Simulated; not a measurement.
Set up this calculation, as the native input.

```
Task                : relaxation of cell and atoms
Functional          : PBEsol
Dispersion          : D4
Potentials or basis : built-in PAW
Cutoff              : 420 eV (not typed: the program's choice for these potentials)
k mesh              : 9 × 9 × 9
Occupations         : fermi-dirac, width 0.05 eV
Spin                : no spin polarisation
```

Crystal: AlRh.

```
Rh Al
1.0
     2.97732    0.00000    0.00000
     0.00000    2.97732    0.00000
     0.00000    0.00000    2.97732
Rh Al
1 1
Direct
  0.50000 0.50000 0.50000
  0.00000 0.00000 0.00000
```

The cell comes from a database or a generator and needn't be the stable form of this composition.

The input as run:

input.yaml

```yaml
crystal:
  lattice:
    - [2.97732247, 0.0, 0.0]
    - [0.0, 2.97732247, 0.0]
    - [0.0, 0.0, 2.97732247]
  atoms:
    - { symbol: Rh, position: [0.5, 0.5, 0.5] }
    - { symbol: Al, position: [0.0, 0.0, 0.0] }
hamiltonian:
  xc: pbesol
  pseudopotentials: { kind: paw }
  dispersion: d4
kpoints:
  mp_grid: { grid: [9, 9, 9] }
scf:
  occupations: { method: fermi_dirac, width: 0.05 }
output:
  forces: true
  stress: true
  eigenvalues: true
relax:
  f_tol: 0.01
  max_steps: 40
  cell: { stress_tol: 0.05 }
```

Potentials or basis: built-in PAW.

Launch:

```console
$ dft run input.yaml --threads 2 --pin off --max-ram 5632MiB --backend cpu --events-out ev --progress --plain --runs-dir out
```

Results of the run:

| Property | Result |
| --- | --- |
| Relaxed volume | 12.87 Å³/atom |
| Relaxed cell | a = 2.953 Å, b = 2.953 Å, c = 2.953 Å, α = 90.00°, β = 90.00°, γ = 90.00° |
| Space group after relaxing (to 0.05 Å) | Pm-3m (No. 221) |
| Energy gained by relaxing | 5.4 meV/atom |
| Ionic steps | 6 |
| Pressure after relaxing | 0.0 GPa |
| Band gap on the k mesh | none (metal or under the smearing width) |

Caveat: the plane-wave basis is chosen anew once the cell has moved, so the energies of steps on either side of that aren't comparable; pairwise dispersion overbinds metals, which lowers pressure and volume; the PAW data sets come from PBE, with cores solved anew for the run's functional, which leaves a small shift of forces and pressure.

Run time: 3.8 s on 2 threads of Arm Neoverse V2 (shared host), peak memory 0.28 GiB.
